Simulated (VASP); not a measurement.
# LiH2N (I-4) in VASP: single point with PBE

Aim: the single point of LiH2N with PBE.

Program: VASP 6.6.1. These are calculated values, not measurements. Logs are shortened: lines on timing, memory, paths and dates and some standing lists are left out, and cuts for length are marked.

**1. Starting point**

The structure is tetragonal, space group I-4 (No. 82). Conventional cell: a = 5.043 Å, b = 5.043 Å, c = 10.226 Å, α = 90.00°, β = 90.00°, γ = 90.00°. Around Li (site symmetry 2) lie 4 N at 2.05 to 2.23 Å and 2 H at 2.21 Å. Li (site symmetry -4) has 4 N at 2.07 Å and 4 H at 2.37 Å as nearest neighbours. Li (site symmetry -4) has 4 N at 2.20 Å and 4 H at 2.31 Å and 2 Li at 2.50 Å as nearest neighbours. Around H (site symmetry 1) lie 1 N at 1.03 Å. H (site symmetry 1) has 1 N at 1.03 Å as nearest neighbours. N (site symmetry 1) is surrounded by 2 H at 1.03 Å.

**2. Single point, PBE**

INCAR reads:

```
ALGO = Fast ; EDIFF = 1E-7
ENCUT = 520 ; GGA = PE
ISIF = 2 ; ISMEAR = -1
LASPH = True ; LCHARG = False
LREAL = Auto ; LWAVE = False
NBANDS = 34 ; NELM = 100
PREC = Accurate ; SIGMA = 0.02
```

KPOINTS reads:

```
k-points
0
Gamma
  8 8 8
```

POSCAR reads:

```
LiH2N
1.0
   -2.5215500000      2.5215500000      5.1131000000
    2.5215500000     -2.5215500000      5.1131000000
    2.5215500000      2.5215500000     -5.1131000000
Li H N
4 8 4
Direct
    0.4945281400     -0.0054718600      0.5000000000
    1.0054718600      0.5054718600      0.5000000000
    0.0000000000      0.0000000000      0.0000000000
    0.2500000000      0.7500000000      0.5000000000
    0.5368056952      0.4670400293      0.2511720258
    0.5329599707      0.7841319965      0.0697656659
    0.2158680035      0.2856336694      0.7488279742
    0.7143663306      0.4631943048      0.9302343341
    0.6858753869      0.5768315103      0.6504325145
    0.4231684897      0.0736010042      0.1090438766
    0.9263989958      0.0354428723      0.3495674855
    0.9645571277      0.3141246131      0.8909561234
    0.6369087948      0.6561855928      0.5239030292
    0.3438144072      0.8677174365      0.9807232020
    0.1322825635      0.1130057655      0.4760969708
    0.8869942345      0.3630912052      0.0192767980
```

Potentials or basis: VASP PAW PBE potentials, release 64 (Li_sv, H, N).

Run with:

```
cat potpaw_PBE.64/Li_sv/POTCAR potpaw_PBE.64/H/POTCAR potpaw_PBE.64/N/POTCAR > POTCAR
mpirun -np 1 vasp_std > vasp.out
```

OUTCAR:

```text
EDIFF = 1E-7
   ENCUT = 520
   GGA = PE
   ISIF = 2
   ISMEAR = -1
   LASPH = True
   LREAL = Auto
   NELM = 100
   PREC = Accurate

 ion  position               nearest neighbor table
   1  0.495  0.995  0.500-  13 2.05  15 2.05   4 2.50   3 2.52   3 2.52
   2  0.005  0.505  0.500-  14 2.05  16 2.05   4 2.50   3 2.52   3 2.52
   3  0.000  0.000  0.000-  14 2.07  16 2.07  13 2.07  15 2.07   2 2.52   1 2.52   2 2.52   1 2.52

   4  0.250  0.750  0.500-   1 2.50   2 2.50
   5  0.537  0.467  0.251-  13 1.03
   6  0.533  0.784  0.070-  14 1.03
   7  0.216  0.286  0.749-  15 1.03
   8  0.714  0.463  0.930-  16 1.03
   9  0.686  0.577  0.650-  13 1.03
  10  0.423  0.074  0.109-  14 1.03
  11  0.926  0.035  0.350-  15 1.03
  12  0.965  0.314  0.891-  16 1.03
  13  0.637  0.656  0.524-   5 1.03   9 1.03   1 2.05   3 2.07
  14  0.344  0.868  0.981-   6 1.03  10 1.03   2 2.05   3 2.07
  15  0.132  0.113  0.476-   7 1.03  11 1.03   1 2.05   3 2.07
  16  0.887  0.363  0.019-   8 1.03  12 1.03   2 2.05   3 2.07

  LATTYP: Found a body centered tetragonal cell.
 ALAT       =     5.0431000000
 C/A-ratio  =     2.0277607027

  Lattice vectors:

 A1 = (  -2.5215500000,   2.5215500000,   5.1131000000)
 A2 = (   2.5215500000,  -2.5215500000,   5.1131000000)
 A3 = (   2.5215500000,   2.5215500000,  -5.1131000000)

Analysis of symmetry for initial positions (statically):
=====================================================================
 Subroutine PRICEL returns:
 Original cell was already a primitive cell.

 Routine SETGRP: Setting up the symmetry group for a
 body centered tetragonal supercell.

 Subroutine GETGRP returns: Found  4 space group operations
 (whereof  4 operations were pure point group operations)
 out of a pool of 16 trial point group operations.

The static configuration has the point symmetry S_4 .

Analysis of symmetry for dynamics (positions and initial velocities):
=====================================================================
 Subroutine PRICEL returns:
 Original cell was already a primitive cell.

 Routine SETGRP: Setting up the symmetry group for a
 body centered tetragonal supercell.

 Subroutine GETGRP returns: Found  4 space group operations
 (whereof  4 operations were pure point group operations)
 out of a pool of 16 trial point group operations.

The dynamic configuration has the point symmetry S_4 .

[... 130 lines left out ...]
   IBRION =     -1    ionic relax: 0-MD 1-quasi-New 2-CG
   NFREE  =      0    steps in history (QN), initial steepest desc. (CG)
   ISIF   =      2    stress and relaxation
   ISYM   =      2    0-nonsym 1-usesym 2-fastsym
   POTIM  = 0.5000    time-step for ionic-motion
   TEBEG  =    0.0;   TEEND  =   0.0 temperature during run
   PSTRESS=    0.0 pullay stress
   NELECT =      40.0000    total number of electrons
   NUPDOWN=      -1.0000    fix difference up-down
   EMIN   =  10.00;   EMAX   =-10.00  energy-range for DOS
   EFERMI =   0.00;   METHOD = LEGACY
   ISMEAR =    -1;   SIGMA  =   0.02  broadening in eV -4-tet -1-fermi 0-gaus
   EFERMI_NEDOS =   21; number of points for ismear=-14 and -15
   IALGO  =     68    algorithm
   IMIX   =      4    mixing-type and parameters
     AMIX     =   0.40;   BMIX     =  1.00
     AMIX_MAG =   1.60;   BMIX_MAG =  1.00
  volume/ion in A,a.u.               =       8.13        54.85
  Fermi-wavevector in a.u.,A,eV,Ry     =   1.105100  2.088337 16.616068  1.221247
  Thomas-Fermi vector in A             =   2.241583
   LORBIT       =      0    0 simple, 1 ext, 2 COOP (PROOUT), +10 PAW based schemes
   GGA     = PE    functional components
   LHFCALC =     F    Hartree Fock is set to
   AEXX    =    0.0000 exact exchange contribution
   IVDW    =     0    specifies the selected vdW correction
   LEPSILON=     F    determine dielectric tensor
   LRPA    =     F    only Hartree local field effects (RPA)
 non-spin polarized calculation
 RMM-DIIS sequential band-by-band and
  energy-cutoff  :      520.00
  volume of cell :      130.04
 maximum number of plane-waves:      3531
 NGX is ok and might be reduce to    48
   NGX = 23   NGY = 23   NGZ = 23

 number of electron      40.0000011 magnetization

 Free energy of the ion-electron system (eV)
  ---------------------------------------------------
  ext. energy  EPLUGINS =         0.00000000
  ---------------------------------------------------
  free energy    TOTEN  =       -76.27439184 eV

  energy without entropy =      -76.27439184  energy(sigma->0) =      -76.27439184

 E-fermi :   0.1561     XC(G=0):  -8.3191

 val. band max:       -0.3305390346   @ k =   0.5000   0.5000  -0.0000
 cond. band min:       2.9188036479   @ k =   0.0000   0.0000   0.0000
 fundamental gap:      3.2493426824
 Fermi energy:         0.1560555532

 k-point     1 :       0.0000    0.0000    0.0000
  band No.  band energies     occupation
      1     -43.5903      2.00000
      2     -43.5019      2.00000
      3     -43.4971      2.00000
      4     -43.2990      2.00000
      5     -15.2790      2.00000
      6     -14.6851      2.00000
[... 829 lines left out ...]
     31      10.1582      0.00000
     32      10.8961      0.00000

 [... further k-points ...]

 [bands above 32 left out]

------------------------ aborting loop because EDIFF is reached ----------------------------------------

  FORCE on cell =-STRESS in cart. coord.  units (eV):
  Direction    XX          YY          ZZ          XY          YZ          ZX
  --------------------------------------------------------------------------------------
  -------------------------------------------------------------------------------------
  Total       -0.1052764     -0.1052764      0.2988148     -0.0000006     -0.0000000      0.0000000
  in kB       -1.2970659     -1.2970659      3.6815721     -0.0000068     -0.0000000      0.0000000
  external PRESSURE =       0.3624801 kB  Pullay stress =       0.0000000 kB

 VOLUME and BASIS-vectors are now :
 -----------------------------------------------------------------------------
  energy-cutoff  :      520.00
  volume of cell :      130.04
      direct lattice vectors                 reciprocal lattice vectors
    -2.521550000  2.521550000  5.113100000     0.000000000  0.198290734  0.097788035
     2.521550000 -2.521550000  5.113100000     0.198290734  0.000000000  0.097788035
     2.521550000  2.521550000 -5.113100000     0.198290734  0.198290734  0.000000000

 POSITION                                       TOTAL-FORCE (eV/Angst)
 -----------------------------------------------------------------------------------
      2.52155     -0.00000      5.05714         0.000000      0.000000      0.008371
      2.52155      0.00000      0.05596         0.000000      0.000000     -0.008371
      0.00000      0.00000      0.00000         0.000000      0.000000     -0.000000
      2.52155     -0.00000      2.55655         0.000000      0.000000     -0.000000
      0.45743      0.80926      3.84850        -0.004830     -0.008400      0.011931
      0.80926     -0.45743      6.37770        -0.008400      0.004830     -0.011931
[... 8 lines left out ...]
      1.15189      1.24911     -1.18015         0.008616     -0.001004      0.006562
     -1.27244      1.36966      6.29325        -0.001004     -0.008616     -0.006562
 -----------------------------------------------------------------------------------
    total drift:                               -0.000000     -0.000001     -0.000002

  FREE ENERGIE OF THE ION-ELECTRON SYSTEM (eV)
  ---------------------------------------------------
  free  energy   TOTEN  =       -76.2743918426 eV

  energy  without entropy=      -76.2743918426  energy(sigma->0) =      -76.27439184
```

OSZICAR:

```text
N       E                     dE             d eps       ncg     rms          rms(c)
DAV:   1     0.228899527979E+03    0.22890E+03   -0.17330E+04  5304   0.117E+03
DAV:   2    -0.566730055929E+02   -0.28557E+03   -0.27040E+03  6534   0.290E+02
DAV:   3    -0.858748703355E+02   -0.29202E+02   -0.29023E+02  7956   0.826E+01
[... 21 lines left out ...]
RMM:  25    -0.762743909264E+02   -0.68355E-06   -0.54174E-06  8095   0.796E-03    0.424E-04
RMM:  26    -0.762743913886E+02   -0.46212E-06   -0.32430E-06  7814   0.652E-03    0.241E-04
RMM:  27    -0.762743916212E+02   -0.23265E-06   -0.19208E-06  7393   0.544E-03    0.235E-04
RMM:  28    -0.762743917659E+02   -0.14472E-06   -0.11806E-06  7340   0.475E-03    0.218E-04
RMM:  29    -0.762743918426E+02   -0.76675E-07   -0.76145E-07  7153   0.420E-03
   1 F= -.76274392E+02 E0= -.76274392E+02  d E =-.129682E-11
```

stdout:

```text
POSCAR found type information on POSCAR LiH N
[... 15 lines left out ...]
 num prob  num prob  num prob  num prob  num prob  num prob  num prob  num prob  num prob  num prob  num prob  num prob  num prob  num prob  num prob  num prob  num prob  num prob  num prob  num prob  num prob  num prob  num prob  num prob  num prob  num prob  num prob  num prob  num prob  num prob  num prob  num prob  num prob  num prob  num prob  num prob  num prob  num prob  num prob  num prob  num prob  num prob  num prob  num prob  num prob  num prob  num prob  num prob  num prob  num prob  num prob  num prob  num prob  num prob  num prob  num prob  num prob  num prob  num prob  num prob  num prob  num prob  num prob  num prob  num prob  num prob  num prob  num prob  num prob  num prob  num prob  num prob  num prob  num prob  num prob  num prob  num prob  num prob  num prob  num prob RMM:  29    -0.762743918426E+02   -0.76675E-07   -0.76145E-07  7153   0.420E-03
```

It took 25 min on 1 thread of Intel Xeon Platinum 8488C (Sapphire Rapids), shared host; peak memory 0.44 GiB.

Results:

| Property | Result |
| --- | --- |
| Free energy | -76.2744 eV |
| Largest force | 0.024 eV/Å |
| Band gap on the k mesh | 3.25 eV, indirect (least direct gap 3.42 eV) |

Forces on the atoms (eV/Å):
```
Li   0.000  0.000  0.008
Li   0.000  0.000 -0.008
Li   0.000  0.000  0.000
Li   0.000  0.000  0.000
H   -0.005 -0.008  0.012
H   -0.008  0.005 -0.012
H    0.005  0.008  0.012
H    0.008 -0.005 -0.012
H    0.013  0.017 -0.011
H    0.017 -0.013  0.011
H   -0.013 -0.017 -0.011
H   -0.017  0.013  0.011
N   -0.009  0.001  0.007
N    0.001  0.009 -0.007
N    0.009 -0.001  0.007
N   -0.001 -0.009 -0.007
```

Levels at points of the mesh, in eV from the valence-band top:
```
           k point  band 16  band 17  band 18  band 19  band 20  band 21  band 22  band 23  band 24  band 25
(0.00, 0.00, 0.00)    -2.16    -1.07    -0.23    -0.18    -0.18     3.25     5.01     6.76     6.76     8.09
(0.50, 0.00, 0.00)    -1.99    -0.90    -0.51    -0.44    -0.18     4.88     5.67     6.85     7.23     7.87
(0.50, 0.50, 0.00)    -1.98    -1.06    -0.41    -0.08     0.00     5.34     6.13     6.16     7.74     8.11
(0.50, 0.50, 0.50)    -2.24    -0.94    -0.67    -0.15    -0.15     4.38     5.23     5.23     5.59     7.63
```

Caveat: the cutoff is under 1.25 times the usual one of these potentials, so pressure, stress and relaxed cells hold a basis-set (Pulay) error. A k mesh can miss the band edges.
